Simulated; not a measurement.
# Na2SO4, one structure, two calculations

Cell: a COD entry, its atoms then relaxed with PBE in this cell.

Space group Cmcm (No. 63); a = 5.5900, b = 8.9300, c = 6.9800 Å.

| site | Wyckoff | site symmetry | x | y | z |
| --- | --- | --- | --- | --- | --- |
| Na1 | 4c | m2m | 0.5000 | 0.6885 | 0.2500 |
| Na3 | 4b | 2/m.. | 0.5000 | 0.0000 | 0.0000 |
| S | 4c | m2m | 0.5000 | 0.3505 | 0.2500 |
| O7 | 8g | ..m | 0.7820 | 0.9493 | 0.2500 |
| O11 | 8f | m.. | 0.5000 | 0.2544 | 0.0764 |

One atom of each set is listed; the run and its k-mesh use a cell of 14 atoms with edges of 5.27, 5.27, 6.98 Å.

First run. All values are calculated (DFT, PBE, plane waves and PAW, scalar-relativistic, 420 eV cutoff, Γ-centred 5×5×4 k-points, Fermi–Dirac smearing 0.02 eV), not measured.

```csv
site,V_zz (10²¹ V/m²),η
Na1,-1.23,0.65
Na3,-0.29,0.02
S,-0.50,0.31
O7,13.52,0.08
O11,13.44,0.03
```

Second run. The same atoms and settings, except that the functional is r2SCAN and the cutoff is 500 eV.

(1) What does the second run give?

## Answers

(1) 

```json
{"site": "Na1", "V_zz": "-1.33", "η": "0.66", "change of V_zz": "-0.10"}
{"site": "Na3", "V_zz": "-0.31", "η": "0.04", "change of V_zz": "-0.02"}
{"site": "S", "V_zz": "-0.52", "η": "0.48", "change of V_zz": "-0.02"}
{"site": "O7", "V_zz": "13.97", "η": "0.08", "change of V_zz": "+0.45"}
{"site": "O11", "V_zz": "13.88", "η": "0.03", "change of V_zz": "+0.44"}
```

The largest change of V_zz is on O7, from 13.52 to 13.97. In per cent, |V_zz| changes by +9 on Na, +3 on O (all sites that start above 0.5). Where |V_zz| stays above 0.1, η moves most on S, from 0.31 to 0.48.

For the second run: The largest force is 0.7 eV/Å, so the atoms aren't at the calculated equilibrium and relaxing them would move these values.

Of two timed runs behind this (inputs of 14 atoms), the shorter took 60 s of wall time and the longer 67 s, on one thread of Arm Neoverse V1. Launch command: `dft run input.yaml --threads 1 --pin off --max-ram 2560MiB --backend cpu --events-out ev --progress --plain --runs-dir out`. The hosts were shared, so the times are rough. The program was a development build.
